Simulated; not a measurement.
Debugging an SCF with some post-processing of SrN2, space group I4/mmm (unnamed code's Python interface).

`analyse.py`:
```python
'''One SCF of SrN2 and its post-processing.'''

from pathlib import Path

import dft as az
from ase import Atoms
from ase.io import write
import matplotlib.pyplot as plt
import numpy as np

SMEARING = 'fixed'
KSPACING = 0.36

xtal = (
    az.Lattice.of((-1.90595, 1.90595, 3.1413), (1.90595, -1.90595, 3.1413), (1.90595, 1.90595, -3.1413))
    .atom('Sr', (0.0, 0.0, 0.0))
    .atom('N', (0.4024, 0.4024, 0.0))
    .atom('N', (0.5976, 0.5976, 0.0))
)

calc = (
    xtal.calculation()
    .functional(az.Functional.LDA)
    .occupations(SMEARING)
    .kpoints(spacing=KSPACING)
    .pseudopotentials('paw')
    .cutoff_correction(756)
    .density()
    .electron_localization_function()
    .output_files(volumetric_format='npy')
)
done = calc.run(threads=1, backend='cpu')
summary = done.report

n_atoms = len(summary['lattice']['sites'])
print('F =', round(summary['free_energy_ev'], 4), 'eV for', n_atoms, 'atoms')
print('E(sigma -> 0) =', round(summary['energy_sigma0_ev'], 4), 'eV, TS =', round(summary['entropy_ts_ev'], 5), 'eV')
print('closed by', summary['closed_by'], 'after', summary['n_iterations'], 'iterations')

image = Atoms([s.symbol for s in done.lattice.sites], positions=[s.position_ang for s in done.lattice.sites], cell=done.lattice.cell_ang, pbc=True)
write('final.extxyz', image)

# estimate of what a larger basis would gain, without a second SCF
estimate = summary.get('cutoff_correction')
if estimate:
    print('towards {} eV the energy would change by {:.2f} meV/atom'.format(estimate['reference_ecutwfc_ev'], 1000 * estimate['energy_ev'] / len(done.lattice.sites)))

field = sum(channel.density_e_per_ang3 for channel in done.density().channels[:2])
fig, ax = plt.subplots(figsize=(4, 3.4))
shown = ax.imshow(np.log10(np.clip(field[:, :, 0].T, 1e-3, None)), origin='lower', extent=(0, 1, 0, 1))
fig.colorbar(shown, label='log10 density (e/A^3)')
ax.set(xlabel='fraction of grid vector 1', ylabel='fraction of grid vector 2')
fig.savefig('density_plane.png', dpi=100)
print(f'plane through the origin: {field[:, :, 0].min():.4f} to {field[:, :, 0].max():.4f} e/A^3')

# ELF is 0.5 in a uniform gas and nears 1 where pairs localise
folder = Path(done.write_results('elf'))
elf = np.load(folder / 'elf.npy')
peak = np.unravel_index(elf.argmax(), elf.shape)
print(f'largest ELF {elf.max():.3f} at grid fractions', np.round(np.array(peak) / elf.shape, 3))
for level in (0.2, 0.5, 0.7, 0.8, 0.9):
    print(f'share of the cell with ELF over {level}: {np.mean(elf > level):.3f}')

print(calc.to_python())
```

Output of `python analyse.py`:
```text
DeckWarning: basis.ecutwfc = 420 eV, auto-derived from the records' recommended cutoffs: set by Sr (normal level)
RunWarning: iter 1: σ=0 fill of 10 bands saw a band overlap (occupied 10.2738 eV > unoccupied 8.5193 eV) — on an unconverged iterate often a transient of an unconverged empty band; one that stands at the close is told there (band_overlap_at_count); if the run fails to converge, the spectrum is likely genuinely [...]
RunWarning: a fill by count may have filled part of one level: at k-index 0 the highest filled band, 8.383465 eV, and the lowest empty band, 8.383465 eV, stand 4.583e-13 eV apart, within the solve's uncertainty, 3.162e-4 eV. If they are one level, whatever splits it, however little, can move the result. A smearing [...]
RunWarning: the bands overlap at the fill by count (10 filled at each k-point of a channel): the highest filled level, 10.115550 eV at k-index 39, stands 1.7321 eV over the lowest empty one, 8.383465 eV at k-index 0, so that a fill of the lowest levels lies lower and no gap is reported. A metal, or a carrier in a [...]
F = -4193.6972 eV for 3 atoms
E(sigma -> 0) = -4193.6972 eV, TS = 0.0 eV
closed by deck_thresholds after 6 iterations
towards 756.0 eV the energy would change by -4.78 meV/atom
plane through the origin: 0.0711 to 3.8894 e/A^3
largest ELF 0.881 at grid fractions [0.333 0.467 0.133]
share of the cell with ELF over 0.2: 0.499
share of the cell with ELF over 0.5: 0.319
share of the cell with ELF over 0.7: 0.193
share of the cell with ELF over 0.8: 0.117
share of the cell with ELF over 0.9: 0.000
(
    az.Lattice.of(((-1.90595, 1.90595, 3.1413), (1.90595, -1.90595, 3.1413), (1.90595, 1.90595, -3.1413)))
    .atom("Sr", (0.0, 0.0, 0.0))
    .atom("N", (0.4024, 0.4024, 0.0))
    .atom("N", (0.5976, 0.5976, 0.0))
    .calculation()
    .kpoints(spacing=0.36)
    .functional("lda")
    .pseudopotentials(kind="paw")
    .occupations(method="fixed")
    .density()
    .output_files(volumetric_format="npy")
    .electron_localization_function()
    .cutoff_correction(reference_cutoff=756.0)
)
```
(Warnings from the package without file and line, shortened.)

No error stopped it. What is wrong with the input all the same?

The fault: fixed occupations, though the bands overlap at this level of theory. The change:

```diff
--- before
+++ after
@@ -10,3 +10,4 @@
 
-SMEARING = 'fixed'
+SMEARING = 'fermi_dirac'
+WIDTH_EV = 0.05
 KSPACING = 0.36
@@ -23,3 +24,3 @@
     .functional(az.Functional.LDA)
-    .occupations(SMEARING)
+    .occupations(SMEARING, width=WIDTH_EV)
     .kpoints(spacing=KSPACING)
```

The mended script runs so:

```console
$ python analyse.py
DeckWarning: basis.ecutwfc = 420 eV, auto-derived from the records' recommended cutoffs: set by Sr (normal level)
F = -4193.9692 eV for 3 atoms
E(sigma -> 0) = -4193.9627 eV, TS = 0.01295 eV
closed by deck_thresholds after 7 iterations
towards 756.0 eV the energy would change by -4.81 meV/atom
plane through the origin: 0.0742 to 3.8838 e/A^3
largest ELF 0.881 at grid fractions [0.367 0.467 0.167]
share of the cell with ELF over 0.2: 0.505
share of the cell with ELF over 0.5: 0.321
share of the cell with ELF over 0.7: 0.194
share of the cell with ELF over 0.8: 0.117
share of the cell with ELF over 0.9: 0.000
(
    az.Lattice.of(((-1.90595, 1.90595, 3.1413), (1.90595, -1.90595, 3.1413), (1.90595, 1.90595, -3.1413)))
    .atom("Sr", (0.0, 0.0, 0.0))
    .atom("N", (0.4024, 0.4024, 0.0))
    .atom("N", (0.5976, 0.5976, 0.0))
    .calculation()
    .kpoints(spacing=0.36)
    .functional("lda")
    .pseudopotentials(kind="paw")
    .occupations(method="fermi_dirac", width=0.05)
    .density()
    .output_files(volumetric_format="npy")
    .electron_localization_function()
    .cutoff_correction(reference_cutoff=756.0)
)
```
(Warnings from the package without file and line.)

`final.extxyz`, as written:
```text
3
Lattice="-1.90595 1.90595 3.1413 1.90595 -1.90595 3.1413 1.90595 1.90595 -3.1413" Properties=species:S:1:pos:R:3 pbc="T T T"
Sr       0.00000000       0.00000000       0.00000000
N        0.00000000       0.00000000       2.52811824
N        0.00000000       0.00000000       3.75448176
```

Total energies depend on the potentials; only differences at equal settings carry meaning. For a metal this k-point mesh is coarse: on a finer one energies can move by several to tens of meV an atom and pressures by half a GPa or more, differences at one mesh by less. Densities and potentials on the grid are those of the valence electrons, and inside the cores they hang on the potentials used. The starting cell is as deposited in a crystallographic database; the results hold for this polymorph, which needn't be the stable one. Hardware and time: 2.9 s on 1 thread of Arm Neoverse V2, with other jobs on the host, peak memory 0.44 GiB.

(Lines on the test bed's own set-up are left out of the output.)
